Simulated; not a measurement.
Band table of CuCl

```yaml
crystal:
  lattice:
    - [3.83018, 0.00000, 0.00000]
    - [-1.91509, 3.31703, 0.00000]
    - [0.00000, 0.00000, 6.28894]
  atoms:
    - { symbol: Cu, position: [0.33333, 0.66667, 0.00000] }
    - { symbol: Cu, position: [0.66667, 0.33333, 0.50000] }
    - { symbol: Cl, position: [0.33333, 0.66667, 0.38500] }
    - { symbol: Cl, position: [0.66667, 0.33333, 0.88500] }
```

Atoms are numbered in the order listed.

The geometry is COD entry 9008865, unchecked; take it as a test cell. The listed cell was then made from it by scaling, straining or moving an atom.

Level of theory: DFT, PBEsol, all-electron LAPW, scalar-relativistic.

The runs use a Γ-centred 12×12×7 k mesh, Fermi–Dirac smearing of 0.03 eV, basis error target 1 meV/atom, no spin polarisation.

Path points, in fractions of the reciprocal vectors: Γ (0.000, 0.000, 0.000), M (0.500, 0.000, 0.000), K (0.333, 0.333, 0.000), A (0.000, 0.000, 0.500), L (0.500, 0.000, 0.500), H (0.333, 0.333, 0.500). Levels in eV from the valence-band top; bands 17 to 39, counted from the lowest band of the run. The gap is 0.44 eV, direct at Γ.

```
# k(1/Å) point b17 b18 b19 b20 b21 b22 b23 b24 b25 b26 b27 b28 b29 b30 b31 b32 b33 b34 b35 b36 b37 b38 b39
0.000 Γ -16.99 -16.55 -6.56 -5.03 -5.03 -4.98 -4.98 -4.78 -1.63 -1.63 -1.43 -1.43 -1.35 -0.49 -0.49 -0.25 0.00 0.00 0.44 2.53 6.52 6.52 6.63
0.189 - -16.95 -16.53 -6.50 -5.19 -5.12 -5.05 -4.96 -4.77 -1.66 -1.64 -1.46 -1.42 -1.33 -0.64 -0.56 -0.29 -0.23 -0.05 0.89 2.87 6.08 6.56 6.69
0.379 - -16.85 -16.48 -6.32 -5.59 -5.45 -5.08 -4.95 -4.78 -1.74 -1.64 -1.52 -1.41 -1.30 -0.93 -0.73 -0.55 -0.36 -0.20 1.68 3.55 5.37 6.35 6.73
0.568 - -16.72 -16.43 -6.18 -5.92 -5.80 -5.10 -4.94 -4.81 -1.81 -1.60 -1.59 -1.39 -1.28 -1.16 -0.92 -0.89 -0.49 -0.40 2.51 3.91 4.89 5.89 7.01
0.758 - -16.59 -16.40 -6.44 -6.13 -5.65 -5.12 -4.93 -4.90 -1.81 -1.64 -1.54 -1.37 -1.36 -1.26 -1.16 -1.08 -0.61 -0.57 3.08 3.87 4.69 5.68 7.20
0.947 M -16.54 -16.39 -6.55 -6.23 -5.50 -5.13 -4.98 -4.93 -1.75 -1.66 -1.50 -1.46 -1.41 -1.35 -1.16 -1.15 -0.66 -0.65 3.27 3.82 4.62 5.69 7.15
1.056 - -16.53 -16.39 -6.53 -6.21 -5.48 -5.18 -5.00 -4.96 -1.74 -1.66 -1.52 -1.51 -1.40 -1.34 -1.15 -1.12 -0.73 -0.62 3.37 3.96 4.63 5.69 7.02
1.166 - -16.51 -16.39 -6.45 -6.16 -5.45 -5.32 -5.11 -5.00 -1.73 -1.69 -1.61 -1.54 -1.37 -1.32 -1.14 -1.07 -0.83 -0.64 3.64 4.31 4.64 5.71 6.79
1.275 - -16.49 -16.40 -6.32 -6.08 -5.54 -5.37 -5.26 -5.04 -1.74 -1.72 -1.66 -1.58 -1.31 -1.31 -1.13 -1.02 -0.93 -0.71 3.98 4.63 4.66 5.86 6.68
1.385 - -16.46 -16.41 -6.16 -6.01 -5.76 -5.41 -5.29 -5.10 -1.79 -1.71 -1.68 -1.62 -1.30 -1.23 -1.12 -1.02 -0.97 -0.80 4.32 4.58 4.75 6.22 6.73
1.494 K -16.43 -16.43 -6.00 -6.00 -5.93 -5.47 -5.19 -5.19 -1.81 -1.70 -1.70 -1.64 -1.29 -1.13 -1.12 -1.12 -0.90 -0.90 4.48 4.63 4.63 6.43 6.86
1.713 - -16.51 -16.39 -6.18 -6.08 -5.57 -5.48 -5.28 -4.99 -1.81 -1.69 -1.60 -1.58 -1.34 -1.32 -1.10 -1.06 -0.82 -0.72 4.05 4.52 4.92 5.85 6.67
1.931 - -16.65 -16.41 -6.07 -6.05 -5.75 -5.26 -5.10 -4.84 -1.80 -1.67 -1.54 -1.38 -1.32 -1.23 -1.17 -0.93 -0.55 -0.53 3.11 4.47 5.17 5.35 6.79
2.150 - -16.81 -16.46 -6.24 -5.68 -5.58 -5.09 -5.00 -4.78 -1.75 -1.66 -1.52 -1.40 -1.29 -0.99 -0.86 -0.65 -0.38 -0.28 2.00 3.84 5.46 5.76 6.81
2.369 - -16.94 -16.52 -6.48 -5.21 -5.21 -5.03 -4.97 -4.77 -1.67 -1.64 -1.47 -1.42 -1.33 -0.68 -0.59 -0.31 -0.26 -0.07 1.00 2.97 6.04 6.36 6.87
2.588 Γ -16.99 -16.55 -6.56 -5.03 -5.03 -4.98 -4.98 -4.78 -1.63 -1.63 -1.43 -1.43 -1.35 -0.49 -0.49 -0.25 0.00 0.00 0.44 2.53 6.52 6.52 6.63
2.687 - -16.98 -16.56 -6.53 -5.03 -5.03 -4.98 -4.98 -4.84 -1.62 -1.62 -1.43 -1.43 -1.32 -0.48 -0.48 -0.32 -0.01 -0.01 0.58 2.53 6.52 6.52 6.54
2.787 - -16.95 -16.59 -6.43 -5.03 -5.03 -5.00 -4.98 -4.98 -1.61 -1.61 -1.44 -1.44 -1.25 -0.45 -0.45 -0.45 -0.05 -0.05 0.91 2.51 6.29 6.32 6.54
2.887 - -16.90 -16.65 -6.26 -5.24 -5.02 -5.02 -4.99 -4.99 -1.58 -1.58 -1.46 -1.46 -1.15 -0.59 -0.40 -0.40 -0.11 -0.11 1.32 2.46 5.99 6.00 6.59
2.987 - -16.84 -16.71 -6.05 -5.52 -5.02 -5.02 -5.00 -5.00 -1.55 -1.55 -1.48 -1.48 -1.02 -0.73 -0.34 -0.34 -0.18 -0.18 1.74 2.33 5.74 5.75 6.67
3.087 A -16.78 -16.78 -5.79 -5.79 -5.01 -5.01 -5.01 -5.01 -1.51 -1.51 -1.51 -1.51 -0.87 -0.87 -0.26 -0.26 -0.26 -0.26 2.09 2.09 5.65 5.65 6.79
3.277 - -16.75 -16.75 -5.83 -5.83 -5.07 -5.07 -5.01 -5.01 -1.52 -1.52 -1.52 -1.52 -0.88 -0.88 -0.42 -0.42 -0.32 -0.32 2.39 2.39 5.47 5.47 6.75
3.466 - -16.67 -16.67 -6.00 -6.00 -5.12 -5.12 -5.02 -5.02 -1.55 -1.55 -1.52 -1.52 -0.91 -0.91 -0.70 -0.70 -0.47 -0.47 2.96 2.96 5.17 5.17 6.74
3.655 - -16.58 -16.58 -6.29 -6.29 -5.08 -5.08 -5.02 -5.02 -1.58 -1.58 -1.50 -1.50 -1.10 -1.10 -0.84 -0.84 -0.66 -0.66 3.25 3.25 5.09 5.09 6.90
3.845 - -16.49 -16.49 -6.54 -6.54 -5.03 -5.03 -5.01 -5.01 -1.57 -1.57 -1.47 -1.47 -1.31 -1.31 -0.89 -0.89 -0.82 -0.82 3.24 3.24 5.13 5.13 7.18
4.034 L -16.46 -16.46 -6.64 -6.64 -5.03 -5.03 -4.97 -4.97 -1.51 -1.51 -1.44 -1.44 -1.44 -1.44 -0.91 -0.91 -0.89 -0.89 3.21 3.21 5.14 5.14 7.29
4.144 - -16.46 -16.46 -6.62 -6.62 -5.13 -5.13 -4.92 -4.92 -1.53 -1.53 -1.46 -1.46 -1.41 -1.41 -0.97 -0.97 -0.86 -0.86 3.31 3.31 5.18 5.18 7.11
4.253 - -16.45 -16.45 -6.56 -6.56 -5.30 -5.30 -4.86 -4.86 -1.59 -1.59 -1.46 -1.46 -1.37 -1.37 -1.04 -1.04 -0.84 -0.84 3.58 3.58 5.31 5.31 6.72
4.362 - -16.44 -16.44 -6.47 -6.47 -5.48 -5.48 -4.83 -4.83 -1.66 -1.66 -1.44 -1.44 -1.33 -1.33 -1.11 -1.11 -0.84 -0.84 3.90 3.90 5.47 5.47 6.31
4.472 - -16.43 -16.43 -6.39 -6.39 -5.64 -5.64 -4.81 -4.81 -1.71 -1.71 -1.43 -1.43 -1.28 -1.28 -1.17 -1.17 -0.85 -0.85 4.16 4.16 5.59 5.59 6.03
4.581 H -16.42 -16.42 -6.35 -6.35 -5.71 -5.71 -4.80 -4.80 -1.73 -1.73 -1.43 -1.43 -1.23 -1.23 -1.22 -1.22 -0.86 -0.86 4.25 4.25 5.61 5.61 5.95
4.800 - -16.45 -16.45 -6.41 -6.41 -5.53 -5.53 -4.83 -4.83 -1.66 -1.66 -1.44 -1.44 -1.33 -1.33 -1.10 -1.10 -0.82 -0.82 4.04 4.04 5.49 5.49 6.20
5.018 - -16.53 -16.53 -6.32 -6.32 -5.28 -5.28 -4.93 -4.93 -1.58 -1.58 -1.49 -1.49 -1.19 -1.19 -0.97 -0.97 -0.72 -0.72 3.70 3.70 5.21 5.21 6.48
5.237 - -16.64 -16.64 -6.06 -6.06 -5.15 -5.15 -5.01 -5.01 -1.55 -1.55 -1.52 -1.52 -0.94 -0.94 -0.80 -0.80 -0.54 -0.54 3.19 3.19 5.13 5.13 6.59
5.456 - -16.74 -16.74 -5.85 -5.85 -5.08 -5.08 -5.01 -5.01 -1.53 -1.53 -1.52 -1.52 -0.88 -0.88 -0.46 -0.46 -0.34 -0.34 2.48 2.48 5.43 5.43 6.72
5.675 A -16.78 -16.78 -5.79 -5.79 -5.01 -5.01 -5.01 -5.01 -1.51 -1.51 -1.51 -1.51 -0.87 -0.87 -0.26 -0.26 -0.26 -0.26 2.09 2.09 5.65 5.65 6.79
```

The run behind this (4 atoms in its input) needed 2.2 min on one thread of Arm Neoverse V2, with a peak memory of 0.6 GiB. Command: `dft run input.yaml --threads 1 --pin off --max-ram 6144MiB --backend cpu --events-out ev --progress --plain --runs-dir out`. The host was shared, so the time is rough. The program was a development build.
